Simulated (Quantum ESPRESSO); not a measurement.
# TiAs (P6_3/mmc) in Quantum ESPRESSO: equation of state, part 2 of 2

Quantum ESPRESSO 7.5. The steps go on from the part before.

### 3 Single point, PBE, 16.96 Å³/atom

Contents of pw.in:

```
&CONTROL
  calculation = 'scf'
  prefix = 'pwscf'
  outdir = './tmp'
  pseudo_dir = './pseudo'
  tprnfor = .true.
  tstress = .true.
  disk_io = 'nowf'
/
&SYSTEM
  ibrav = 0
  nat = 4
  ntyp = 2
  ecutwfc = 55
  ecutrho = 440
  nbnd = 25
  occupations = 'smearing'
  smearing = 'fd'
  degauss = 0.00367493
/
&ELECTRONS
  conv_thr = 8d-10
  electron_maxstep = 120
  mixing_beta = 0.5
/
ATOMIC_SPECIES
As    74.9216 As.pbe-n-rrkjus_psl.0.2.UPF
Ti    47.8670 ti_pbe_v1.4.uspp.F.UPF
CELL_PARAMETERS angstrom
   3.6304491415    0.0000000000    0.0000000000
  -1.8152245707    3.1440611837    0.0000000000
   0.0000000000    0.0000000000    5.9422561543
ATOMIC_POSITIONS crystal
As     0.3333333333    0.6666666667    0.2500000000
As     0.6666666667    0.3333333333    0.7500000000
Ti     0.0000000000    0.0000000000    0.0000000000
Ti     0.0000000000    0.0000000000    0.5000000000
K_POINTS automatic
8 8 5 0 0 0
```

Potentials or basis: SSSP 1.3 efficiency PBE.

Command:

```sh
> OMP_NUM_THREADS=1 pw.x -in pw.in > pw.out
```

Results (log left out):

| Property | Result |
| --- | --- |
| Free energy | -3743.7938 eV |
| Pressure | 6.8 GPa |
| Band gap on the k mesh | none (metal or under the smearing width) |

### 4 Single point, PBE, 17.31 Å³/atom

Edit pw.in of step 3 so:

```diff
@@ -29,5 +29,5 @@
 CELL_PARAMETERS angstrom
-   3.6304491415    0.0000000000    0.0000000000
-  -1.8152245707    3.1440611837    0.0000000000
-   0.0000000000    0.0000000000    5.9422561543
+   3.6554875130    0.0000000000    0.0000000000
+  -1.8277437565    3.1657450495    0.0000000000
+   0.0000000000    0.0000000000    5.9832385263
 ATOMIC_POSITIONS crystal
```

Command:

```sh
> OMP_NUM_THREADS=1 pw.x -in pw.in > pw.out
```

It converged, with:

| Property | Result |
| --- | --- |
| Free energy | -3743.8408 eV |
| Pressure | 3.9 GPa |
| Band gap on the k mesh | none (metal or under the smearing width) |

### 5 Single point, PBE, 17.66 Å³/atom

Edit pw.in of step 4 so:

```diff
@@ -29,5 +29,5 @@
 CELL_PARAMETERS angstrom
-   3.6554875130    0.0000000000    0.0000000000
-  -1.8277437565    3.1657450495    0.0000000000
-   0.0000000000    0.0000000000    5.9832385263
+   3.6801875022    0.0000000000    0.0000000000
+  -1.8400937511    3.1871358676    0.0000000000
+   0.0000000000    0.0000000000    6.0236670400
 ATOMIC_POSITIONS crystal
```

Command:

```sh
> OMP_NUM_THREADS=1 pw.x -in pw.in > pw.out
```

It converged, with:

```yaml
Free_energy: -3743.8637 eV
Pressure: 1.3 GPa
Band_gap_on_the_k_mesh: none (metal or under the smearing width)
```

### 6 Single point, PBE, 18.02 Å³/atom

Edit pw.in of step 5 so:

```diff
@@ -29,5 +29,5 @@
 CELL_PARAMETERS angstrom
-   3.6801875022    0.0000000000    0.0000000000
-  -1.8400937511    3.1871358676    0.0000000000
-   0.0000000000    0.0000000000    6.0236670400
+   3.7045603152    0.0000000000    0.0000000000
+  -1.8522801576    3.2082433428    0.0000000000
+   0.0000000000    0.0000000000    6.0635600373
 ATOMIC_POSITIONS crystal
```

Potentials or basis: SSSP 1.3 efficiency PBE.

Command:

```sh
> OMP_NUM_THREADS=1 pw.x -in pw.in > pw.out
```

It converged, with:

| Quantity | Value |
| --- | --- |
| Free energy | -3743.8647 eV |
| Pressure | -1.0 GPa |
| Band gap on the k mesh | none (metal or under the smearing width) |

### 7 Single point, PBE, 18.37 Å³/atom

Edit pw.in of step 6 so:

```diff
@@ -29,5 +29,5 @@
 CELL_PARAMETERS angstrom
-   3.7045603152    0.0000000000    0.0000000000
-  -1.8522801576    3.2082433428    0.0000000000
-   0.0000000000    0.0000000000    6.0635600373
+   3.7286165757    0.0000000000    0.0000000000
+  -1.8643082878    3.2290766755    0.0000000000
+   0.0000000000    0.0000000000    6.1029349071
 ATOMIC_POSITIONS crystal
```

Potentials or basis: SSSP 1.3 efficiency PBE.

Command:

```sh
> OMP_NUM_THREADS=1 pw.x -in pw.in > pw.out
```

pw.out:

```text
This program is part of the open-source Quantum ESPRESSO suite
     for quantum simulation of materials; please cite
[... 9 lines left out ...]
     --------------------
     sticks:   dense  smooth     PW     G-vecs:    dense   smooth      PW
     Sum        1507     745    211                77363    27283    4271

     Using Slab Decomposition

     bravais-lattice index     =            0
     lattice parameter (alat)  =       7.0461  a.u.
     unit-cell volume          =     495.8627 (a.u.)^3
     number of atoms/cell      =            4
     number of atomic types    =            2
     number of electrons       =        34.00
     number of Kohn-Sham states=           25
     kinetic-energy cutoff     =      55.0000  Ry
     charge density cutoff     =     440.0000  Ry
     scf convergence threshold =      8.0E-10
     mixing beta               =       0.5000
     number of iterations used =            8  plain     mixing
[... 389 lines left out ...]
     0.3090   0.3175   6.0986   6.2905   7.1348   7.6471   8.2650   8.2749
    11.0222  11.1414  11.7239  12.0667  12.2149  12.4428  12.6423  13.0335
    15.0106

     the Fermi energy is    10.8970 ev

!    total energy              =    -275.16760720 Ry
     estimated scf accuracy    <          2.0E-10 Ry
     smearing contrib. (-TS)   =      -0.00268562 Ry
     internal energy E=F+TS    =    -275.16492158 Ry

     The total energy is F=E-TS. E is the sum of the following terms:
     one-electron contribution =    -104.59343251 Ry
     hartree contribution      =      63.83064055 Ry
     xc contribution           =     -54.64452471 Ry
     ewald contribution        =    -179.75760491 Ry

     convergence has been achieved in   9 iterations

     negative rho (up, down):  9.384E-04 0.000E+00

     Forces acting on atoms (cartesian axes, Ry/au):

     atom    1 type  1   force =     0.00000000    0.00000000    0.00000000
     atom    2 type  1   force =    -0.00000000   -0.00000000    0.00000000
     atom    3 type  2   force =     0.00000000    0.00000000   -0.00000000
     atom    4 type  2   force =     0.00000000   -0.00000000   -0.00000000

     Total force =     0.000000     Total SCF correction =     0.000000

     Computing stress (Cartesian axis) and pressure

     negative rho (up, down):  9.384E-04 0.000E+00
          total   stress  (Ry/bohr**3)                   (kbar)     P=      -31.64
  -0.00023446   0.00000000   0.00000000          -34.49        0.00        0.00
   0.00000000  -0.00023446   0.00000000            0.00      -34.49        0.00
   0.00000000   0.00000000  -0.00017642            0.00        0.00      -25.95

=------------------------------------------------------------------------------=
   JOB DONE.
=------------------------------------------------------------------------------=
```

Results:

| Property | Result |
| --- | --- |
| Free energy | -3743.8460 eV |
| Pressure | -3.2 GPa |
| Band gap on the k mesh | none (metal or under the smearing width) |

### 8 Single point, PBE, 18.72 Å³/atom

Edit pw.in of step 7 so:

```diff
@@ -29,5 +29,5 @@
 CELL_PARAMETERS angstrom
-   3.7286165757    0.0000000000    0.0000000000
-  -1.8643082878    3.2290766755    0.0000000000
-   0.0000000000    0.0000000000    6.1029349071
+   3.7523663662    0.0000000000    0.0000000000
+  -1.8761831831    3.2496445974    0.0000000000
+   0.0000000000    0.0000000000    6.1418081520
 ATOMIC_POSITIONS crystal
```

Command:

```sh
> OMP_NUM_THREADS=1 pw.x -in pw.in > pw.out
```

It converged, with:

```yaml
Free_energy: -3743.8097 eV
Pressure: -5.1 GPa
Band_gap_on_the_k_mesh: none (metal or under the smearing width)
```

### 9 Equation of state, PBE

Potentials or basis: SSSP 1.3 efficiency PBE.

No new run: the results of the series are fitted here.

What came out:

* Equilibrium volume: 17.86 Å³/atom
* Bulk modulus at fixed shape and positions: 118 GPa
* Pressure derivative of the bulk modulus: 4.3

Energy against volume, from the lowest point:
```csv
volume (Å³/atom),energy (meV/atom)
16.603,36.24
16.957,17.73
17.310,5.96
17.663,0.25
18.017,0.00
18.370,4.66
18.723,13.75
```

Caveat: the cell was scaled at fixed shape and fractional positions, which overstates the stiffness of a crystal with free parameters, most of all of layers and chains.
